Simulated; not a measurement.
# CaB₄O₇: Quadrupolar parameters

The cell is a Materials Project structure (computed, not necessarily an observed phase), atoms as given.

Space group Pmn2_1 (No. 31); a = 10.5621, b = 4.3581, c = 4.1833 Å.

| site | Wyckoff | site symmetry | x | y | z |
| --- | --- | --- | --- | --- | --- |
| Ca | 2a | m.. | 0.5000 | 0.8001 | 0.6043 |
| B3 | 4b | 1 | 0.7493 | 0.1782 | 0.6130 |
| B5 | 4b | 1 | 0.8796 | 0.6734 | 0.5913 |
| O11 | 4b | 1 | 0.3624 | 0.6479 | 0.1677 |
| O14 | 4b | 1 | 0.3665 | 0.2772 | 0.7502 |
| O17 | 2a | m.. | 0.0000 | 0.7839 | 0.7009 |
| O19 | 4b | 1 | 0.7748 | 0.8627 | 0.7540 |

One atom of each set is listed.

The numbers come from a DFT calculation (r2SCAN, plane waves and PAW, scalar-relativistic, 500 eV cutoff, Γ-centred 3×6×6 k-points, Fermi–Dirac smearing 0.02 eV).

Conventions: |V_zz| ≥ |V_yy| ≥ |V_xx|, η = (V_xx − V_yy)/V_zz, C_Q = eQV_zz/h.

⁴³Ca: I = 7/2, Q = -40.80 mb; ¹⁰B: I = 3, Q = 84.59 mb; 17O: I = 5/2, Q = -25.58 mb. Quadrupole moments are those of Pyykkö's year-2017 table.

**Question.** Which values are expected at the nuclei?

**Answer.** 

```
site  atoms                                               first shell  V_xx, V_yy, V_zz (10²¹ V/m²)     η  C_Q (MHz)
  Ca      2               5 O at 2.43–2.59 Å; also 4 O at 2.75–2.85 Å            -0.20, -1.15, 1.35  0.70      -1.33
  B3      4                                        4 O at 1.42–1.53 Å             0.10, 0.82, -0.92  0.78      -1.89
  B5      4                                        4 O at 1.44–1.54 Å            -0.30, -0.57, 0.87  0.31       1.79
 O11      4  2 B at 1.43–1.45 Å, angle 126°; also 2 Ca at 2.43–2.85 Å            -2.17, -6.84, 9.01  0.52      -5.57
 O14      4  2 B at 1.42–1.45 Å, angle 122°; also 2 Ca at 2.59–2.75 Å            -2.29, -6.83, 9.11  0.50      -5.64
 O17      2       2 B at 1.44 Å, angle 125°; also 3 Ca at 2.48–3.08 Å            -1.14, -8.85, 9.99  0.77      -6.18
 O19      4              3 B at 1.52–1.54 Å; also 2 Ca at 2.98–3.16 Å            4.88, 6.64, -11.52  0.15       7.13
```

At O11 and O14 V_zz runs parallel to the line that joins its two neighbours (within 3°) in each case. At O19 V_zz stands upright on the plane through its three neighbours (within 1°).

Hardware: 1 thread of Arm Neoverse V1 (aarch64; 8 cores open to the job, memory cap 2.5 GiB, no GPU), a shared host with a load of 0.5 a core. Wall time 2.8 min, CPU time 2.8 min, peak memory 0.97 GiB.
